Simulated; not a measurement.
TiSi:

```
Ti Si
1.0
     1.81618   -2.11762    0.00000
     1.81618    2.11762    0.00000
     0.00000    0.00000    3.80393
Ti Si
1 1
Direct
  0.50000 0.50000 0.00000
  0.00000 0.00000 0.50000
```

The cell comes from a database or a generator and needn't be the stable form of this composition.

Base run:

```yaml
Program: an electronic-structure code
Functional: PBEsol
Potentials_or_basis: all-electron LAPW, scalar-relativistic
Cutoff: 239 eV (chosen from the basis error)
Basis_error_allowed: 0.001 eV/atom
k_mesh: 10 × 10 × 7
Occupations: fermi-dirac, width 0.05 eV
Spin: no spin polarisation
```

Its results: pressure -4.3 GPa.

Question: The run is repeated on the same cell with these changes: functional from PBEsol to r2SCAN. What comes out?

Answer: Pressure -1.9 GPa.

Run times: of two timed runs behind this (inputs of 2 atoms), the shorter took 12 s of wall time and the longer 17 s, on one thread of Intel Xeon Platinum 8488C (Sapphire Rapids). The hosts were shared with other jobs. The program was a development build.
